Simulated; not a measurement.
Level of theory: DFT, r²SCAN, scalar-relativistic, collinear spin; plane waves to 500 eV with PAW datasets, Γ-centred 8×8×4 mesh, 0.05 eV Gaussian smearing. The datasets are the program's generated set soft_2.

The calculation on XMg2Sb2, where X is one element, gave:

* Space group: P-3m1 (No. 164)
* Conventional cell: a = 4.705 Å, b = 4.705 Å, c = 7.714 Å, α = 90.00°, β = 90.00°, γ = 120.00°
* Volume: 29.57 Å³/atom
* Band gap: 0.05 eV (close to the smearing width)
* Smallest direct gap: 0.25 eV (over both spins)
* Magnetic state: ferromagnetic (the only order tried)
* Site spin moments: X 6.93 μB
* Spin moment of the cell: 7.00 μB
* Bader charges: X 1.36; Mg 1.56; Sb -2.23 e
* f electrons (orthogonalised atomic orbitals): X 6.97
* Formation energy from the elements (0 K, uncorrected): -0.93 eV/atom
* Bulk modulus (Birch–Murnaghan): 42 GPa
* Pressure derivative B0′: 3.9

Sites: X on 1a, Mg on 2d, Sb on 2d.

Task: Which element is X?
A. Tb
B. Sm
C. Pm
D. Eu

Result: D. X is Eu, so the compound is EuMg2Sb2.

The chain of runs began from a cell as deposited in COD, expanded in volume.

Semilocal functionals without a U place occupied f levels too high and empty ones too low, so gaps that touch them come out too small. No spin–orbit coupling, a notable omission for heavy elements. The run wasn't fully tested for a lower electronic state. Site moments are of spin, integrated over atomic spheres. Spin–orbit coupling shifts the heavy anion's p levels by more than this gap and may close it. No antiparallel order was tried.

Timing: 6 of the runs behind this (inputs of 5 atoms) took 73 to 83 s of wall time each (median 78 s), on 4 threads of Arm Neoverse V2. Launch command: `dft run input.yaml --threads 4 --pin off --max-ram 7168MiB --backend cpu --events-out ev --progress --plain --runs-dir out`. The hosts were shared, so the times are rough. The program was a development build.
